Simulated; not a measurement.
GdSi2Rh2:

```
CELL_PARAMETERS angstrom
-2.02712 2.02712 5.00637
2.02712 -2.02712 5.00637
2.02712 2.02712 -5.00637
ATOMIC_POSITIONS crystal
Gd 0.00000 0.00000 0.00000
Rh 0.25000 0.75000 0.50000
Rh 0.75000 0.25000 0.50000
Si 0.37687 0.37687 0.00000
Si 0.62313 0.62313 0.00000
```

The cell is a database's computed one.

- Program: an electronic-structure code
- Task: relaxation of cell and atoms
- Functional: revPBE
- Dispersion: D3(BJ)
- Potentials or basis: built-in PAW
- Cutoff: 420 eV (not typed: the program's choice for these potentials)
- k mesh: 9 × 9 × 9
- Occupations: fermi-dirac, width 0.05 eV
- Spin: collinear spin, ferromagnetic start
- Starting moments: [7.0, 0.6, 0.6, 0.0, 0.0] μB

At the start: volume 16.46 Å³/atom.

**Question.** How do energy, volume and symmetry change on relaxing?

**Answer.** It ends after 6 steps and the volume is 15.84 Å³/atom (-3.7 %); space group I4/mmm (No. 139, to 0.05 Å); moment 7.12 μB per cell.

The path:
```
step  energy change (eV)  largest force (eV/Å)  volume (Å³)
   1              0.0000                0.2255        82.29
   2             -0.0537                0.0069        78.34
   3             -0.0630                0.0660        79.25
   4             -0.0630                0.0613        79.28
   5             -0.0633                0.0002        79.21
   6             -0.0619                0.0006        79.21
```

Final structure:
```
Gd Rh Si
1.0
    -2.00217    2.00217    4.93975
     2.00217   -2.00217    4.93975
     2.00217    2.00217   -4.93975
Gd Rh Si
1 2 2
Direct
  0.00000 0.00000 0.00000
  0.25000 0.75000 0.50000
  0.75000 0.25000 0.50000
  0.37927 0.37927 0.00000
  0.62073 0.62073 0.00000
```

Caveat: the plane-wave basis is chosen anew once the cell has moved, so the energies of steps on either side of that aren't comparable; without U or exact exchange the f levels are misplaced, which can shift volumes; the PAW data sets come from PBE, with cores solved anew for the run's functional, which leaves a small shift of forces and pressure.

The revPBE+D3(BJ) cell relaxation behind this (5 atoms in its input) needed 80 s on 2 threads of Intel Xeon Platinum 8488C (Sapphire Rapids), with a peak memory of 0.72 GiB. Command: `dft run input.yaml --threads 2 --pin off --max-ram 5632MiB --backend cpu --events-out ev --progress --plain --runs-dir out`. The host was shared, and the program was a development build.
